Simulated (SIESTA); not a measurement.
The system is NbIr.

```
Ir Nb
1.0
     2.85035    0.00000    0.00000
     0.00000    2.85035    0.00000
     0.00000    0.00000    3.86100
Ir Nb
1 1
Direct
  0.00000 0.00000 0.00000
  0.50000 0.50000 0.50000
```

```yaml
Program: SIESTA 5.4.2
Task: single point
Functional: PBE
Potentials_or_basis: PseudoDojo 0.4 standard (PBE files)
Basis: DZP (energy shift 0.003 Ry; two zetas on semicore shells)
Grid_cutoff: 800 Ry
Energy_shift: 0.003 Ry
k_mesh: 9 × 9 × 7
Occupations: fermi-dirac, width 0.05 eV
Spin: no spin polarisation
```

On this cell: pressure 9.0 GPa; largest force under 0.003 eV/Å; band gap on the k mesh none (metal or under the smearing width).

The same run follows on a disturbed copy (atoms moved at random, drawn with an rms of 0.05 Å):

```
Ir Nb
1.0
     2.85035    0.00000    0.00000
     0.00000    2.85035    0.00000
     0.00000    0.00000    3.86100
Ir Nb
1 1
Direct
  0.00211 0.99702 0.99892
  0.50037 0.51114 0.49203
```

**Question.** What changes?

**Answer.** The energy (extrapolated to zero smearing) moves by +4.8 meV/atom; pressure 9.2 GPa; largest force 0.422 eV/Å; band gap on the k mesh none (metal or under the smearing width).

Forces in eV/Å, atoms in the order of the input:
```
Ir  -0.028  0.250 -0.335
Nb   0.032 -0.253  0.336
```

Stress tensor (GPa, compression positive):
```
 8.50 -0.01  0.02
-0.01  8.38 -0.20
 0.02 -0.20 10.71
```

Caveats: short orbitals over semicore shells can move pressures by several GPa; the valence orbitals were made in a potential fitted to the semicore shell under them, which widens gaps by tenths of an eV or more; the basis of atomic orbitals isn't converged, which shifts pressures, moduli and gaps.

Run times: of two timed runs behind this (PBE single point; inputs of 2 atoms), the shorter took 1.7 min of wall time and the longer 1.8 min, on one thread of Arm Neoverse V1. Launch command: `siesta < NbIr.fdf > NbIr.out 2>&1`. The hosts were shared with other jobs, which can slow a run.
